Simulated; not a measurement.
# InSe (C2/m): a series of runs, part 2 of 3

The steps go on from the part before.

## 3. Relaxation of cell and atoms, PBEsol, target pressure 2 GPa, at which the enthalpy is minimised

Contents of input.yaml:

```yaml
crystal:
  lattice:
    - [5.8263928781, -2.054648955, 0.0]
    - [5.8263928781, 2.054648955, 0.0]
    - [-1.723233014, 0.0, 4.7713478577]
  atoms:
    - { symbol: In, position: [0.88820325, 0.88820325, 0.04684136] }
    - { symbol: In, position: [0.11179675, 0.11179675, 0.95315864] }
    - { symbol: Se, position: [0.66092759, 0.66092759, 0.66895562] }
    - { symbol: Se, position: [0.33907241, 0.33907241, 0.33104438] }
hamiltonian:
  xc: pbesol
  pseudopotentials: { kind: paw }
kpoints:
  mp_grid: { grid: [7, 7, 6] }
scf:
  occupations: { method: fermi_dirac, width: 0.05 }
output:
  forces: true
  stress: true
  eigenvalues: true
relax:
  f_tol: 0.01
  max_steps: 40
  cell: { stress_tol: 0.05, p_target: 2.0 }
```

Potentials or basis: built-in PAW.

Run with:

```
$ dft run input.yaml --threads 2 --pin off --max-ram 5632MiB --backend cpu --events-out ev --progress --plain --runs-dir out
```

Wall time 1.9 min (2 threads of Arm Neoverse V2, shared host); peak memory 0.6 GiB.

The run converged. Its results:

```
Free energy                                            : -21901.0764 eV
Relaxed volume                                         : 24.06 Å³/atom
Relaxed cell                                           : a = 6.264 Å, b = 6.264 Å, c = 4.257 Å, α = 109.89°, β = 109.89°, γ = 38.14°
Space group after relaxing (to 0.05 Å)                 : C2/m (No. 12)
Energy change on relaxing (the enthalpy is what falls) : -3.5 meV/atom
Ionic steps                                            : 11
Pressure after relaxing                                : 2.0 GPa
Largest force after relaxing                           : 0.008 eV/Å
Band gap on the k mesh                                 : 0.25 eV, indirect (least direct gap 0.99 eV)
```

Forces on the atoms (eV/Å):
```
In   0.008  0.000  0.000
In  -0.008  0.000  0.000
Se  -0.002  0.000 -0.002
Se   0.002  0.000  0.002
```

The path:
```csv
step,energy change (eV),largest force (eV/Å),volume (Å³)
1,0.0000,0.0657,114.24
2,0.0592,0.1155,99.80
3,-0.0138,0.0723,101.60
4,-0.0161,0.1101,98.41
5,-0.0001,0.1439,96.11
6,-0.0202,0.1210,97.13
7,-0.0201,0.0562,96.67
8,-0.0165,0.0087,96.30
9,-0.0170,0.0084,96.34
10,-0.0160,0.0072,96.25
11,-0.0142,0.0076,96.25
```

Final structure:
```yaml
crystal:
  lattice:
    - [5.91803, -2.04662, 0.14654]
    - [5.91803, 2.04662, 0.14654]
    - [-1.63033, 0.00000, 3.93290]
  atoms:
    - { symbol: In, position: [0.88224, 0.88224, 0.99273] }
    - { symbol: In, position: [0.11776, 0.11776, 0.00727] }
    - { symbol: Se, position: [0.64808, 0.64808, 0.62383] }
    - { symbol: Se, position: [0.35192, 0.35192, 0.37617] }
```

Levels at points of the mesh, in eV from the valence-band top:
| k point | band 27 | band 28 | band 29 | band 30 | band 31 | band 32 |
| --- | --- | --- | --- | --- | --- | --- |
| (0.00, 0.00, 0.00) | -2.76 | -2.16 | -1.99 | 2.31 | 3.64 | 4.28 |
| (0.00, 0.00, -0.50) | -1.98 | -1.38 | -0.23 | 0.76 | 2.69 | 2.93 |

Caveat: the volume moved by over 15 %; odd divisions of the mesh miss points on the zone boundary, where band edges often lie, so the gap on the mesh can be too wide; the plane-wave basis is chosen anew once the cell has moved, so the energies of steps on either side of that aren't comparable; spin-orbit coupling is left out, which moves the levels of the heavy elements; the PAW data sets come from PBE, with cores solved anew for the run's functional, which leaves a small shift of forces and pressure.

## 4. Relaxation of cell and atoms, PBEsol, target pressure 5 GPa, at which the enthalpy is minimised

Changes to input.yaml since step 3:

```diff
@@ -21,2 +21,6 @@
   eigenvalues: true
+  write_density: true
+  write_potential: true
+  elf: true
+  volumetric_format: npy
 relax:
@@ -24,2 +28,2 @@
   max_steps: 40
-  cell: { stress_tol: 0.05, p_target: 2.0 }
+  cell: { stress_tol: 0.05, p_target: 5.0 }
```

Potentials or basis: built-in PAW.

Run with:

```
$ dft run input.yaml --threads 2 --pin off --max-ram 5632MiB --backend cpu --events-out ev --progress --plain --runs-dir out
```

Standard output:

```text
Warning: RAYON_NUM_THREADS=2 ignored (pool sized by the plan → 2); use --threads N
Engine: dft, aarch64-unknown-linux-gnu
Pseudopotentials: kind: paw
Pseudopotential: In, paw, valence charge 13, recommended cutoff 420 eV (normal), In.paw
Pseudopotential: Se, paw, valence charge 16, recommended cutoff 420 eV (normal), Se.paw
Functional definition: PBEsol
  exchange = pbesol_x
  correlation = pbesol_c
Crystal: 4 atoms, lattice volume = 114.237 Å³
Basis set: ecut = 420 eV, 2235 PW (Γ), exchange–correlation on 90×90×72 points (8 copies of the dense FFT grid, shifted against one another)
Bands: 35, of which v1, the nominal top of the filled ones, is band 29 counted from 1 (28 counted from 0)
Symmetry: 4 space group operations
Space group: C2/m (ITA 12), of the structure as read, at distance tolerance 4.9e-5 Å
k-points: 88 of 294
Non-local potential: In, projectors of the file, l = 0: 2, l = 1: 2, l = 2: 2, l = 3: 2
Non-local potential: Se, projectors of the file, l = 0: 2, l = 1: 2, l = 2: 3, l = 3: 1
PAW form: soft (Blöchl's): semilocal exchange-correlation on the pseudo side does not see the compensation charge
PAW frozen core: In, regenerated for the run's functional, and the local potential with it (the file was generated under x = pbe(κ = 0.804, μ = 0.2195149727645171), c = pbe(β = 0.06672455060314922))
PAW frozen core: Se, regenerated for the run's functional, and the local potential with it (the file was generated under x = pbe(κ = 0.804, μ = 0.2195149727645171), c = pbe(β = 0.06672455060314922))
PAW one-centre angular grid: In, 590 points (default); XC on 64 Gauss nodes
PAW one-centre angular grid: Se, 590 points (default); XC on 64 Gauss nodes
Initial density: superposition of atomic densities (neutral atoms: chi_scale 0, normalization atom), corrected by the library's trained network
Initial wavefunctions: pseudopotential atomic-orbital guess
Functional: x = pbesol(κ = 0.804, μ = 0.12345679012345678), c = pbesol(β = 0.046)
SCF iter   1: F=—  HF=-21901.070310 eV  |F-HF|=—  |Δ(HF+E_count)|=         —  Δρ=3.19e-3  dr2=1.74e-2  ethr=1.77e-3  ⟨swp⟩=6.9  Hψ=12709  notcnv=0
preconditioner: auto → Resta (q_TF=auto, 2.437 Å⁻¹)  ε∞=3.4  [insulator: Δε(μ)=1.074 eV  Ē_g=13.780 eV  σ=0.050 eV  W_gap=1.00  n_scr=32 (ndim 8)  ℏωp=21.4 eV  f_vac=0.050  D(μ)=0.00/eV (n_scr^D=0)  ε∞_Penn≈3.4]
SCF iter   2: F=—  HF=-21901.062604 eV  |F-HF|=—  |Δ(HF+E_count)|=   7.71e-3  Δρ=1.53e-3  dr2=2.63e-3  ethr=3.00e-5  ⟨swp⟩=2.8  Hψ=6214  notcnv=0  defer=92
SCF iter   3: F=—  HF=-21901.062143 eV  |F-HF|=—  |Δ(HF+E_count)|=   4.61e-4  Δρ=4.10e-4  dr2=2.45e-4  ethr=4.53e-6  ⟨swp⟩=2.0  Hψ=4540  notcnv=0  defer=92
SCF iter   4: F=—  HF=-21901.062175 eV  |F-HF|=—  |Δ(HF+E_count)|=   3.25e-5  Δρ=1.93e-4  dr2=4.96e-5  ethr=4.22e-7  ⟨swp⟩=2.0  Hψ=3529  notcnv=0  defer=92
SCF iter   5: F=—  HF=-21901.062239 eV  |F-HF|=—  |Δ(HF+E_count)|=   6.39e-5  Δρ=3.64e-5  dr2=2.17e-6  ethr=8.55e-8  ⟨swp⟩=3.0  Hψ=5517  notcnv=0  defer=92
SCF iter   6: F=—  HF=-21901.062240 eV  |F-HF|=—  |Δ(HF+E_count)|=   1.16e-6  Δρ=1.80e-5  dr2=3.28e-7  ethr=3.74e-9  ⟨swp⟩=2.0  Hψ=5517  notcnv=0  defer=92
SCF iter   7: F=-21901.062240 eV  HF=-21901.062240 eV  |F-HF|=2.42e-8  |Δ(HF+E_count)|=   2.52e-7  Δρ=4.67e-6  dr2=2.73e-8  ethr=1.72e-10  ⟨swp⟩=12.1  Hψ=26449  notcnv=0
SCF 1 converged in 7 iterations: F = -21901.062240 eV  dr2 = 2.73e-8
[... 201 lines left out ...]
eigensolver tolerance schedule: the retry pair's looser diagonalisation over-reported the residual by 10637.40 of it (diagonalisation noise at 0.66 of the residual, at the tolerance the schedule requests for it); recorded, not acted on — ethr = c·dr2/N_el stays at c = 1.0e-1
SCF iter   2: F=—  HF=-21900.966779 eV  |F-HF|=—  |Δ(HF+E_count)|=   1.16e-6  Δρ=1.49e-6  dr2=3.33e-9  ethr=1.09e-11  ⟨swp⟩=2.9  Hψ=7060  notcnv=0
SCF iter   3: F=—  HF=-21900.966779 eV  |F-HF|=—  |Δ(HF+E_count)|=  1.09e-11  Δρ=7.80e-7  dr2=1.34e-9  ethr=5.75e-12  ⟨swp⟩=1.4  Hψ=3765  notcnv=0
SCF iter   4: F=—  HF=-21900.966779 eV  |F-HF|=—  |Δ(HF+E_count)|=  9.09e-11  Δρ=2.47e-7  dr2=1.30e-10  ethr=2.31e-12  ⟨swp⟩=2.0  Hψ=3589  notcnv=0
SCF iter   5: F=-21900.966779 eV  HF=-21900.966779 eV  |F-HF|=3.64e-12  |Δ(HF+E_count)|=    0.00e0  Δρ=7.77e-8  dr2=1.06e-11  ethr=1.00e-12  ⟨swp⟩=6.5  Hψ=14135  notcnv=0
SCF 17 converged in 5 iterations: F = -21900.966779 eV  dr2 = 1.06e-11
relax step  17: F+E_penalty+E_count = -21900.96677939 eV  Δ(F+E_penalty+E_count) = +3.273e-6 eV  max|allowed force component| = 6.960e-4 eV/Å  Δτ_max = 0.0000 Å  P = +5.000 GPa  Ω = 90.441 Å³  stress off target by 8.79e-3 GPa  SCF on the basis re-selected at this cell (its energy is not comparable with the rows above)  (5 SCF iters)
basis re-selected at this cell: Δ(F+E_penalty+E_count) = +3.273e-6 eV, ΔP = -0.000 GPa vs the last step (what re-selecting the basis moved, of the pressure what is left beyond the Pulay correction that the steps carried, after the strain that the cell walked since its last selection, with what the two solves' SCF thresholds leave and, on support functions, any second-order correction that the steps lacked; it is no measure of the basis error at this ecutwfc). This SCF's stress stands 8.79e-3 GPa from its target on what of the cell is left free (relax.cell.stress_tol is 5.00e-2 GPa) and its largest allowed force component is 6.96e-4 eV/Å (relax.f_tol is 1.00e-2 eV/Å): within both
SCF converged after 5 iterations
Free energy (F): -21900.966779 eV
Harris-Foulkes:  -21900.966779 eV  (|F-HF|=3.64e-12)
Internal energy: -21900.961156 eV  (E = F + TS)
E sigma→0 (E₀):  -21900.963967 eV
Entropy (-TS):   -0.005624 eV (-1.406 meV/atom)
Fermi energy:    10.721184 eV
--- Per-component energies (eV) ---
  E_band       = -724.137376
  E_kinetic    = 727.450204
  E_local      = -6670.291578  (includes V_loc(G=0)·N_el)
  E_nonlocal   = -448.143856
  E_hartree    = 3117.426673
  E_xc         = -636.303479
  E_vxc        = -399.453192  (∫ρ·V_xc dr)
  E_paw        = -11903.031215  (= ΣΔE_a)
  E_vpaw       = -168.551212  (= ΣTr[D̂ρ^β])
  E_aug_tail   = -0.001130  (compensation charges beyond the density's cutoff)
  E_ewald      = -6090.555480
  E_core_change = 2.488706  (= ΣΔE_core)
  E_smearing   = -0.005624  (= −TS)
  E_closure    = -0.000000  (closes the sum)
  Σ components = -21900.966779   (vs F -21900.966779, Δ=0.00e0)
--- Forces (eV/Å), atoms counted from 1 ---
  atom   1  In    -0.00009296     0.00000000     0.00020201
  atom   2  In     0.00009296     0.00000000    -0.00020201
  atom   3  Se    -0.00043580     0.00000000     0.00069596
  atom   4  Se     0.00043580     0.00000000    -0.00069596
  max |Σ_I F_I| component: 2.17e-19 eV/Å
--- Stress (GPa, compression-positive) ---
        4.998631      -0.000000       0.003022
       -0.000000       5.008230      -0.000000
        0.003022      -0.000000       4.992435
  P = ⅓ Tr σ = 4.9998 GPa (49.998 kbar)
--- Band table (eV; the first three rows and the last of 88) ---
  k-point 0: bands = ["-36.9765", "-36.9730", "-36.9652", "-36.9648", "-36.9641", "-36.9637", "-36.9482", "-36.9478", "-36.9446", "-36.9445", "-4.1485", "-4.0808", "-3.8253", "-3.8251", "-3.8153", "-3.8078", "-3.7968", "-3.7511", "-3.7425", "-3.6238", "-3.6237", "-1.1651", "5.0218", "6.7016", "6.8345", "7.6698", "7.6755", "8.2869", "8.2925", "12.7304", "14.8541", "15.5193", "16.1162", "16.1939", "16.1947"]
  k-point 1: bands = ["-36.9765", "-36.9729", "-36.9653", "-36.9647", "-36.9641", "-36.9636", "-36.9481", "-36.9478", "-36.9445", "-36.9445", "-4.2077", "-3.9676", "-3.8471", "-3.8408", "-3.8139", "-3.8057", "-3.7813", "-3.7694", "-3.6285", "-3.6127", "-3.5419", "-1.2894", "5.0731", "5.3629", "6.1586", "7.8500", "8.5860", "8.6279", "9.5055", "12.4424", "14.1582", "15.1370", "15.4315", "16.3532", "17.2554"]
  k-point 2: bands = ["-36.9765", "-36.9728", "-36.9654", "-36.9646", "-36.9643", "-36.9635", "-36.9481", "-36.9479", "-36.9444", "-36.9444", "-4.2437", "-3.8881", "-3.8639", "-3.8412", "-3.8132", "-3.7941", "-3.7893", "-3.7453", "-3.6260", "-3.5951", "-3.0313", "-1.6466", "3.8031", "4.6235", "6.7453", "8.3863", "9.1650", "9.2539", "10.4856", "12.2584", "12.7306", "13.7488", "15.6053", "15.8777", "16.0373"]
  k-point 87: bands = ["-36.9765", "-36.9728", "-36.9654", "-36.9646", "-36.9643", "-36.9634", "-36.9480", "-36.9479", "-36.9443", "-36.9443", "-4.2677", "-4.0374", "-3.8922", "-3.8906", "-3.8421", "-3.7664", "-3.7364", "-3.6410", "-3.6209", "-3.5907", "-2.3546", "-1.9014", "3.4256", "4.4228", "7.4143", "8.2891", "8.3123", "8.6180", "10.0819", "12.2821", "13.1308", "13.5113", "15.0915", "16.3555", "16.5384"]
--- Relaxed structure (15 steps of the walk, 14 accepted, 2 SCFs on fresh bases) ---
  F+E_penalty+E_count = -21900.96677939 eV   max|allowed force component| = 6.960e-4 eV/Å   (the final SCF, on the basis selected at the relaxed cell)
  cell:  # Å, volume = 90.4414 Å³
    - [5.923127152348778, -2.0133887836334265, 0.2687935604477199]
    - [5.923127152348778, 2.0133887836334265, 0.2687935604477199]
    - [-1.5317231197686951, 1.7433337503334593e-17, 3.722403043269301]
  atoms:
    - { symbol: In, position: [0.8763064025379064, 0.8763064025379064, -0.1242099286775839] }
    - { symbol: In, position: [0.12369359746209366, 0.12369359746209369, 1.124209928677584] }
    - { symbol: Se, position: [0.6402583554997787, 0.6402583554997787, 0.6402801527721267] }
    - { symbol: Se, position: [0.35974164450022117, 0.35974164450022117, 0.35971984722787315] }
```

It took 3.5 min on 2 threads of Arm Neoverse V2, shared host; peak memory 0.61 GiB.

What came out:

```yaml
Free_energy: -21900.9668 eV
Relaxed_volume: 22.61 Å³/atom
Relaxed_cell: a = 6.262 Å, b = 6.262 Å, c = 4.025 Å, α = 108.68°, β = 108.68°, γ = 37.51°
Space_group_after_relaxing_to_0.05_Å: I4/mmm (No. 139)
Energy_change_on_relaxing_the_enthalpy_is_what_falls: +23.9 meV/atom
Ionic_steps: 16
Pressure_after_relaxing: 5.0 GPa
Band_gap_on_the_k_mesh: none (metal or under the smearing width)
```

Step by step:
```
step  energy change (eV)  largest force (eV/Å)  volume (Å³)
   1              0.0000                0.0657       114.24
   2              0.0985                0.3195        99.05
   3              0.1211                0.0993        94.41
   4              0.1327                0.1743        92.09
   5              0.1089                0.1534        92.04
   6              0.0914                0.0961        91.44
   7              0.0970                0.0920        91.08
   8              0.0635                0.0955        91.89
   9              0.1018                0.0587        90.47
  10              0.0960                0.0212        90.47
  11              0.0947                0.1209        90.49
  12              0.0907                0.0132        90.54
  13              0.0928                0.0035        90.46
  14              0.0950                0.0034        90.46
  15              0.0955                0.0008        90.44
  16              0.0955                0.0008        90.44
```

Final structure:
```
CELL_PARAMETERS angstrom
5.92313 -2.01339 0.26879
5.92313 2.01339 0.26879
-1.53172 0.00000 3.72240
ATOMIC_POSITIONS crystal
In 0.87631 0.87631 0.87579
In 0.12369 0.12369 0.12421
Se 0.64026 0.64026 0.64028
Se 0.35974 0.35974 0.35972
```

Levels at points of the mesh, in eV from the Fermi level:
| k point | band 27 | band 28 | band 29 | band 30 | band 31 | band 32 |
| --- | --- | --- | --- | --- | --- | --- |
| (0.00, 0.00, 0.00) | -3.05 | -2.43 | -2.43 | 2.01 | 4.13 | 4.80 |
| (0.00, 0.00, -0.50) | -1.84 | -1.41 | 0.10 | 1.15 | 2.65 | 2.99 |

Caveat: the volume moved by over 15 %; the plane-wave basis is chosen anew once the cell has moved, so the energies of steps on either side of that aren't comparable; the PAW data sets come from PBE, with cores solved anew for the run's functional, which leaves a small shift of forces and pressure.

(Continued in part 3 of 3.)
